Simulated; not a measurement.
Ti$_{2}$Ga$_{3}$: generalised stacking fault

These are results of an electronic-structure code, DFT PBEsol, scalar-relativistic, plane waves, PAW, not measurements. Cutoff 420 eV, Γ-centred 6×10×3 k-points, Gaussian smearing of 0.15 eV. No spin polarisation. Energies are free energies at this smearing, counted from the undisturbed cell; pressure is positive in compression.

The starting cell (relaxed at this level; it needn't be the usual structure):

```
Ti Ga
1.0
     0.00000   -6.20954    0.00000
     0.00000    0.00000   -3.94023
    12.41908    0.00000    0.00000
Ti Ga
8 12
Direct
  0.87347 0.50000 0.03000
  0.87347 0.50000 0.53000
  0.69659 0.50000 0.31504
  0.69659 0.50000 0.81504
  0.12653 0.50000 0.22660
  0.12653 0.50000 0.72660
  0.30341 0.50000 0.94156
  0.30341 0.50000 0.44156
  0.00000 0.00000 0.37830
  0.00000 0.00000 0.87830
  0.50000 0.50000 0.12830
  0.50000 0.50000 0.62830
  0.60385 0.00000 0.96997
  0.60385 0.00000 0.46997
  0.81665 0.00000 0.18022
  0.81665 0.00000 0.68022
  0.39615 0.00000 0.28663
  0.39615 0.00000 0.78663
  0.18335 0.00000 0.07638
  0.18335 0.00000 0.57638
```

The cut lies on the cell's a–b face, a (1 0 0) plane (indices in the standard cell, whose axes needn't be the Cartesian ones shown) of area 24.47 Å², between layers 0.75 Å apart. Vector c is tilted by f times 1·a + 0·b (length 6.210 Å) with the atoms' Cartesian places fixed: one unrelaxed fault a cell. The cell is metallic on the mesh throughout.

Task: Over the sampled range (0.0000 to 0.8000), is the undisturbed cell the lowest point?

Result: Yes, every other sampled point lies higher.

The scan:

| f | γ (mJ/m²) |
| --- | --- |
| 0.0000 | 0 |
| 0.2000 | 3797 |
| 0.6000 | 9283 |
| 0.8000 | 2943 |

Cost: 4 runs of about 22 core-minutes in all, on AMD EPYC 7B13 (Zen 3) (shared hosts).